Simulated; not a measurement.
Runs of the program on ZrB2. It takes space group P6/mmm (No. 191, hexagonal). Conventional cell: a = 3.170 Å, b = 3.170 Å, c = 3.533 Å, α = 90.00°, β = 90.00°, γ = 120.00°. Zr (site symmetry 6/mmm) is surrounded by 12 B at 2.54 Å. B (site symmetry -6m2) is surrounded by 3 B at 1.83 Å.

```csv
task,level,potentials or basis,k mesh,cutoff (eV),smearing,basis error allowed,mesh quality,gap on the mesh (eV),pressure (GPa),V0 of scaled cells (Å³/atom),B0 (GPa)
phonons,PBEsol,"all-electron LAPW, scalar-relativistic",10 × 10 × 8,269,fermi-dirac 0.05 eV,0.002 eV/atom,not flagged,none,-,-,-
density of states,PBEsol,all-electron PAW datasets made for the crystal,10 × 10 × 8,300,fermi-dirac 0.05 eV,-,not flagged,none,-4.1,-,-
equation of state,r2SCAN,"all-electron LAPW, scalar-relativistic",10 × 10 × 8,-,fermi-dirac 0.05 eV,0.002 eV/atom,not flagged,-,-,(b),(a)
elastic constants,PBEsol,"all-electron LAPW, scalar-relativistic",8 × 8 × 6,269,fermi-dirac 0.05 eV,0.002 eV/atom,coarse,none,-4.1,-,-
single point,PBEsol,"all-electron LAPW, scalar-relativistic",6 × 6 × 5,255,fermi-dirac 0.03 eV,0.002 eV/atom,coarse,none,-3.9,-,-
equation of state,LDA,"all-electron LAPW, scalar-relativistic",10 × 10 × 8,-,fermi-dirac 0.05 eV,0.002 eV/atom,not flagged,-,-,9.89,261
```

Alike in all rows: no spin polarisation; cell as given.

**Question.** Fill in the values left out.

**Answer.** (a) 244; (b) 10.28.

Caveats: some runs use coarse meshes; a metal's response needs a denser mesh (some runs); the cell was scaled at fixed shape and fractional positions, which overstates the stiffness of a crystal with free parameters, most of all of layers and chains (some runs); the k mesh is thin for a metal, which can move the energy by tens of meV per atom (some runs); the program warned that the printed levels may be off, so bands, gaps and densities of states are rough (some runs); the density of states is complete only up to the lowest level of the last band computed (some runs); the cell is more than 3 GPa from zero pressure, which shifts response properties (some runs); elastic constants of metals need much finer meshes, so these are rough (some runs).

A k mesh can miss the band edges, and the runs leave out spin-orbit coupling on Zr.

A gap of «none» marks a metal or a gap under the smearing width.

The runs don't all hold the same shells in valence.

Time and hardware: 6 timed runs behind this took 2 to 79 s of wall time each (median 39 s), on 2 threads of Arm Neoverse V2. Among them: PBEsol single point (3 atoms), 2 s; LDA equation of state (3 atoms), 36 s; r2SCAN equation of state (3 atoms), 43 s; PBEsol phonon run, 63 s; PBEsol elastic-constant run (3 atoms), 79 s. Launch command of the longest: `dft run input.yaml --threads 2 --pin off --max-ram 8192MiB --backend cpu --events-out ev --progress --plain --runs-dir out`. Each time covers all that its run computed. The hosts were shared with other jobs. The program was a development build.
